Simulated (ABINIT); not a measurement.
# As2Ru (Anduoite) (Pnnm) in ABINIT: relaxation of cell and atoms with LDA

Aim: the relaxation of cell and atoms of As2Ru (Anduoite) with LDA.

Program: ABINIT 10.8.3 (patched build). These are calculated values, not measurements. Logs are shortened: lines on timing, memory, paths and dates and some standing lists are left out, and cuts for length are marked. The log counts tension as positive stress, the text compression.

**1. Starting point**

The structure is orthorhombic, space group Pnnm (No. 58). The conventional cell has a = 5.428 Å, b = 6.183 Å, c = 2.969 Å, α = 90.00°, β = 90.00°, γ = 90.00°. Around Ru (site symmetry 2/m) lie 6 As at 2.45 to 2.47 Å. Around As (site symmetry m) lie 3 Ru at 2.45 to 2.47 Å and 1 As at 2.48 Å.

**2. Relaxation of cell and atoms, LDA**

run.abi reads:

```
# Pseudopotentials
pp_dirpath "./"
pseudos "Ru.LDA_PW-JTH.xml, As.LDA_PW-JTH.xml"

# Structure
acell 3*1.0 Angstrom
rprim
     5.4279000000     0.0000000000     0.0000000000
     0.0000000000     6.1834000000     0.0000000000
     0.0000000000     0.0000000000     2.9685000000
ntypat 2
znucl 44 33
natom 6
typat 1 1 2 2 2 2
xred
     0.5000000000     0.5000000000     0.5000000000
     0.0000000000     0.0000000000     0.0000000000
     0.3300000000     0.8666000000     0.5000000000
     0.6700000000     0.1334000000     0.5000000000
     0.8300000000     0.6334000000     0.0000000000
     0.1700000000     0.3666000000     0.0000000000
chkprim 0
chksymtnons 0
tolsym 1.0e-6

# Plane-wave basis
ecut 15.0
pawecutdg 30.0
pawovlp -1

# k points
kptopt 1
ngkpt 3 3 5
nshiftk 1
shiftk 0.0 0.0 0.0

# Exchange and correlation
ixc 7

# Bands and occupations
nband 56
occopt 3
tsmear 0.00183747

# SCF cycle
nstep 100
tolvrs 1.0e-9

# Output
iomode 3
prtwf 0
prtden 0
prteig 0
prtebands 0
enunit 1
prtvol 2

# Relaxation
ionmov 2
ntime 60
tolmxf 0.0002
optcell 2
dilatmx 1.08
ecutsm 0.5
```

Potentials or basis: JTH PAW LDA v2.0.

Command:

```sh
$ mpirun --bind-to none -np 4 abinit run.abi > log 2>&1
```

run.abo:

```text
.Version 10.8.3 of ABINIT
 Symmetries : space group Pn n m (# 58); Bravais oP (primitive ortho.)
================================================================================
 Values of the parameters that define the memory need of the present run
     intxc =       0    ionmov =       2      iscf =      17    lmnmax =      18
     lnmax =       6     mgfft =      48  mpssoang =       3    mqgrid =    3112
     natom =       6  nloc_mem =       2    nspden =       1   nspinor =       1
    nsppol =       1      nsym =       8    n1xccc =       1    ntypat =       2
    occopt =       3   xclevel =       1
       mpw =        2365          nfft =       46080          nkpt =          12
Pmy_natom=         2
 PAW method is used; the additional fine FFT grid is defined by:
   mgfftf=        64    nfftf =    115200
================================================================================
================================================================================

--------------------------------------------------------------------------------
------------- Echo of variables that govern the present computation ------------
--------------------------------------------------------------------------------
 -outvars: echo values of preprocessed input variables --------
            acell      1.8897261259E+00  1.8897261259E+00  1.8897261259E+00 Bohr
              amu      1.01070000E+02  7.49215900E+01
          chkprim           0
      chksymtnons           0
          dilatmx      1.08000000E+00
             ecut      1.50000000E+01 Hartree
           ecutsm      5.00000000E-01 Hartree
           enunit           1
           ionmov           2
              ixc           7
         kptrlatt        3    0    0      0    3    0      0    0    5
          kptrlen      2.80482600E+01
            natom           6
            nband          56
            ngfft          40      48      24
          ngfftdg          60      64      30
             nkpt          12
            nstep         100
             nsym           8
            ntime          60
           ntypat           2
           occopt           3
          optcell           2
        pawecutdg      3.00000000E+01 Hartree
          pawovlp     -1.0000000000E+00
           prtden           0
        prtebands           0
           prteig           0
           prtvol           2
            prtwf           0
            rprim      5.4279000000E+00  0.0000000000E+00  0.0000000000E+00
                       0.0000000000E+00  6.1834000000E+00  0.0000000000E+00
                       0.0000000000E+00  0.0000000000E+00  2.9685000000E+00
          spgroup          58
           tolmxf      2.00000000E-04
           tolsym      1.00000000E-06
           tolvrs      1.00000000E-09
           tsmear      1.83747000E-03 Hartree
            typat      1  1  2  2  2  2
           useylm           1
           xangst      2.7139500000E+00  3.0917000000E+00  1.4842500000E+00
                       0.0000000000E+00  0.0000000000E+00  0.0000000000E+00
                       1.7912070000E+00  5.3585344400E+00  1.4842500000E+00
                       3.6366930000E+00  8.2486556000E-01  1.4842500000E+00
                       4.5051570000E+00  3.9165655600E+00  0.0000000000E+00
                       9.2274300000E-01  2.2668344400E+00  0.0000000000E+00
            xcart      5.1286222194E+00  5.8424662635E+00  2.8048260024E+00
                       0.0000000000E+00  0.0000000000E+00  0.0000000000E+00
                       3.3848906648E+00  1.0126162528E+01  2.8048260024E+00
                       6.8723537740E+00  1.5587699991E+00  2.8048260024E+00
                       8.5135128842E+00  7.4012362626E+00  0.0000000000E+00
                       1.7437315546E+00  4.2836962644E+00  0.0000000000E+00
             xred      5.0000000000E-01  5.0000000000E-01  5.0000000000E-01
                       0.0000000000E+00  0.0000000000E+00  0.0000000000E+00
                       3.3000000000E-01  8.6660000000E-01  5.0000000000E-01
                       6.7000000000E-01  1.3340000000E-01  5.0000000000E-01
                       8.3000000000E-01  6.3340000000E-01  0.0000000000E+00
                       1.7000000000E-01  3.6660000000E-01  0.0000000000E+00
            znucl       44.00000   33.00000

================================================================================
[... 1091 lines left out ...]
    6     -0.00344376678385     0.00012182347175    -0.00000000000000
 frms,max,avg= 1.6244227E-03 3.4437668E-03   0.000E+00  0.000E+00  0.000E+00 e/A
 length scales= 10.176797724785 11.582752057127  5.582798002168 bohr
              =  5.385329432272  6.129328424013  2.954289473818 angstroms
 Fermi (or HOMO) energy (eV) =   9.48381   Average Vxc (eV)= -11.53832
 Eigenvalues (   eV  ) for nkpt=  12  k points:
 kpt#   1, nband= 56, wtk=  0.02222, kpt=  0.0000  0.0000  0.0000 (reduced coord)
 -62.76323  -62.76290  -32.99229  -32.99189  -32.88710  -32.88617  -32.69575  -32.69532
 -26.21112  -26.20881  -26.16565  -26.16050  -26.14909  -26.14824  -26.13362  -26.12992
 -26.08819  -26.08507  -26.07942  -26.07886  -26.07361  -26.06985  -26.06761  -26.06748
 -26.04119  -26.03509  -26.01042  -26.00822   -4.80508   -2.89319   -1.24712   -0.77811
   2.94562    3.82664    4.68583    5.69503    5.70959    6.45547    6.56934    7.25269
   7.46288    7.46379    8.15837    8.73065    8.81420    8.94403   11.36979   12.02426
  13.09266   13.16995   13.66923   15.57439   15.74785   16.07768   16.33953   18.01722
 kpt#   2, nband= 56, wtk=  0.04444, kpt=  0.3333  0.0000  0.0000 (reduced coord)
 -62.76315  -62.76298  -32.99228  -32.99207  -32.88687  -32.88641  -32.69566  -32.69544
 -26.20911  -26.20800  -26.16593  -26.16326  -26.14980  -26.14936  -26.13046  -26.12883
 -26.08607  -26.08460  -26.08115  -26.08089  -26.07309  -26.07257  -26.06927  -26.06565
 -26.03726  -26.03467  -26.01147  -26.01075   -4.28629   -3.15239   -1.52113   -1.37638
   3.21730    3.55728    4.86628    5.53933    6.25876    6.32620    7.13422    7.38892
   7.39440    7.74477    8.52756    8.57917    8.73882    8.83895   12.21223   12.45404
  12.78434   13.55858   13.92783   14.76565   14.77516   15.40472   16.86808   16.94016
 kpt#   3, nband= 56, wtk=  0.04444, kpt=  0.0000  0.3333  0.0000 (reduced coord)
[... 64 lines left out ...]
 -62.74626  -62.74621  -33.09632  -33.09615  -32.96827  -32.96820  -32.67524  -32.67517
 -26.18342  -26.18312  -26.17732  -26.17659  -26.13662  -26.13631  -26.11336  -26.11318
 -26.09493  -26.09475  -26.08903  -26.08896  -26.07240  -26.07142  -26.05266  -26.05139
 -26.03286  -26.03195  -26.01418  -26.01385   -2.20960   -1.59786   -0.27607   -0.10102
   3.32473    3.71794    4.55150    4.86941    5.74589    5.99708    6.56362    6.97770
   7.27911    7.49359    7.69156    7.96226    8.51989    8.76035   10.17378   10.33367
  11.12534   11.56368   12.76420   13.22165   14.36229   14.51959   16.19147   16.77978
 kpt#  12, nband= 56, wtk=  0.17778, kpt=  0.3333  0.3333  0.4000 (reduced coord)
 -62.74625  -62.74622  -33.09625  -33.09616  -32.96828  -32.96825  -32.67524  -32.67521
 -26.18363  -26.18327  -26.17458  -26.17415  -26.13995  -26.13961  -26.11340  -26.11329
 -26.09663  -26.09606  -26.08676  -26.08624  -26.07108  -26.07052  -26.05423  -26.05350
 -26.03372  -26.03319  -26.01255  -26.01220   -2.13829   -1.86679   -0.07649    0.11285
   3.63898    3.80401    4.44220    4.76709    5.26348    5.81275    6.15855    6.77806
   6.96090    7.49153    7.74533    7.90449    8.72561    8.90445   10.27648   10.55813
  11.68909   12.12636   12.82330   13.54913   14.15334   14.94693   15.66484   16.84279
 Total charge density [el/Bohr^3]
)     Maximum=    3.8494E+00  at reduced coord.    0.3333    0.8594    0.5000
)Next maximum=    3.8494E+00  at reduced coord.    0.6667    0.1406    0.5000
)     Minimum=    9.2844E-03  at reduced coord.    0.4333    0.1250    0.0000
)Next minimum=    9.2844E-03  at reduced coord.    0.5667    0.8750    0.0000
   Integrated=    9.2000E+01

--- !EnergyTerms
iteration_state     : {dtset: 1, itime: 7, icycle: 1, }
comment             : Components of total free energy in Hartree
kinetic             :  3.93815792273606E+01
hartree             :  1.52611183233587E+02
xc                  : -1.65690586379883E+01
Ewald energy        : -4.13919478310068E+02
psp_core            :  2.11725337428036E+01
local_psp           : -4.39423297977000E+02
PAW spherical_terms :  8.24742651853836E+00
internal            : -6.48499112202766E+02
'-kT*entropy'       : -9.90886570072825E-06
total_energy        : -6.48499122111632E+02
total_energy_eV     : -1.76465600919592E+04
...

--- !EnergyTermsDC
iteration_state     : {dtset: 1, itime: 7, icycle: 1, }
comment             : '"Double-counting" decomposition of free energy'
band_energy         : -5.58813719160962E+01
Ewald energy        : -4.13919478310068E+02
psp_core            :  2.11725337428036E+01
xc_dc               : -1.47610420477311E+02
PAW spherical_terms : -5.22603785674987E+01
internal            : -6.48499115528171E+02
'-kT*entropy'       : -9.90886570072825E-06
total_energy_dc     : -6.48499125437036E+02
total_energy_dc_eV  : -1.76465601824481E+04
...

--- !EnergyTermsWithPAWCore
iteration_state     : {dtset: 1, itime: 7, icycle: 1, }
comment             : 'Components of total free energy, including PAW core contributions'
Total energy        : -1.80852421303922E+04
Total energy DC     : -1.80852421337176E+04
Total energy (eV)   : -4.92124508962190E+05
Total energy DC (eV): -4.92124509052678E+05
...

 rms coord change=  7.8080E-04   atom, delta coord (reduced):
     1        0.000000000000      0.000000000000      0.000000000000
     2       -0.000000000000     -0.000000000000     -0.000000000000
     3       -0.000550109928     -0.001562312473      0.000000000000
     4        0.000550109928      0.001562312473      0.000000000000
     5       -0.000550109928      0.001562312473      0.000000000000
     6        0.000550109928     -0.001562312473      0.000000000000

 Cartesian components of stress tensor (hartree/bohr^3)
  sigma(1 1)=  5.06213269E-07  sigma(3 2)=  0.00000000E+00
  sigma(2 2)= -1.82743727E-07  sigma(3 1)=  0.00000000E+00
  sigma(3 3)= -4.75399385E-07  sigma(2 1)=  0.00000000E+00

-Cartesian components of stress tensor (GPa)         [Pressure=  1.4900E-03 GPa]
- sigma(1 1)=  1.48933086E-02  sigma(3 2)=  0.00000000E+00
- sigma(2 2)= -5.37650606E-03  sigma(3 1)=  0.00000000E+00
- sigma(3 3)= -1.39867328E-02  sigma(2 1)=  0.00000000E+00

== END DATASET(S) ==============================================================
================================================================================

 -outvars: echo values of variables after computation  --------
            acell      1.0176797725E+01  1.1582752057E+01  5.5827980022E+00 Bohr
           etotal     -6.4849912544E+02
            fcart     -2.2587545260E-21 -0.0000000000E+00 -9.4201378940E-32
                      -2.2587545260E-21 -0.0000000000E+00 -9.4201378940E-32
                       6.6970601349E-05  2.3690893354E-06 -1.2246179262E-30
                      -6.6970601349E-05 -2.3690893354E-06  1.0362151683E-30
                       6.6970601349E-05 -2.3690893354E-06  1.6014234420E-30
                      -6.6970601349E-05  2.3690893354E-06 -1.2246179262E-30
           strten      5.0621326859E-07 -1.8274372657E-07 -4.7539938506E-07
                       0.0000000000E+00  0.0000000000E+00  0.0000000000E+00
           xangst      2.6926647161E+00  3.0646642120E+00  1.4771447369E+00
                      -9.8269980683E-21 -2.0107781240E-19 -7.7698397800E-31
                       1.7741961895E+00  5.3021000860E+00  1.4771447369E+00
                       3.6111332428E+00  8.2722833801E-01  1.4771447369E+00
                       4.4668609056E+00  3.8918925500E+00  2.9532959555E-30
                       9.1846852668E-01  2.2374358740E+00  2.8608187320E-30
             xred      5.0000000000E-01  5.0000000000E-01  5.0000000000E-01
                      -1.8247719461E-21 -3.2805847312E-20 -2.6300197895E-31
                       3.2944989007E-01  8.6503768753E-01  5.0000000000E-01
                       6.7055010993E-01  1.3496231247E-01  5.0000000000E-01
                       8.2944989007E-01  6.3496231247E-01  9.9966370312E-31
                       1.7055010993E-01  3.6503768753E-01  9.6836100772E-31
 Calculation completed.
```

Run time: 3.5 min. Hardware: 4 MPI ranks of Arm Neoverse N1, shared host; peak memory 0.44 GiB.

Results:

```
Free energy                                           : -17646.5602 eV
Relaxed volume                                        : 16.25 Å³/atom
Relaxed cell                                          : a = 5.385 Å, b = 6.129 Å, c = 2.954 Å, α = 90.00°, β = 90.00°, γ = 90.00°
Space group after relaxing (to 0.05 Å)                : Pnnm (No. 58)
Energy gained by relaxing                             : 5.2 meV/atom
Ionic steps                                           : 7
Pressure after relaxing                               : 0.0 GPa
Largest force after relaxing                          : 0.003 eV/Å
Band gap on the k mesh                                : 0.61 eV, indirect (least direct gap 1.04 eV)
Valence electrons inside the program's atomic spheres : Ru 13.84; As 12.71
```

Forces on the atoms (eV/Å):
```
Ru   0.000  0.000  0.000
Ru   0.000  0.000  0.000
As   0.003  0.000  0.000
As  -0.003  0.000  0.000
As   0.003  0.000  0.000
As  -0.003  0.000  0.000
```

Step by step:
```csv
step,energy change (eV),largest force (eV/Å),pressure (GPa),volume (Å³)
1,0.0000,0.1888,-3.83,99.63
2,-0.0229,0.1456,-1.79,98.47
3,-0.0300,0.0883,0.17,97.42
4,-0.0304,0.0719,0.12,97.45
5,-0.0310,0.0035,-0.01,97.53
6,-0.0310,0.0004,-0.01,97.52
7,-0.0310,0.0034,0.00,97.52
```

Final structure:
```xyz
6
Lattice="5.3853 0.0000 0.0000 0.0000 6.1293 0.0000 0.0000 0.0000 2.9543" Properties=species:S:1:pos:R:3 pbc="T T T"
Ru    2.6927    3.0647    1.4771
Ru    0.0000    0.0000    0.0000
As    1.7742    5.3021    1.4771
As    3.6111    0.8272    1.4771
As    4.4669    3.8919    0.0000
As    0.9185    2.2374    0.0000
```

Levels at points of the mesh, in eV from the valence-band top:
| k point | band 44 | band 45 | band 46 | band 47 | band 48 | band 49 |
| --- | --- | --- | --- | --- | --- | --- |
| (0.00, 0.00, 0.00) | -0.42 | -0.33 | -0.20 | 2.22 | 2.88 | 3.94 |

Caveat: the k mesh is coarse (spacing up to 0.42 Å⁻¹), so the values aren't converged; an odd mesh through Γ misses points on the zone boundary, where band edges often lie.
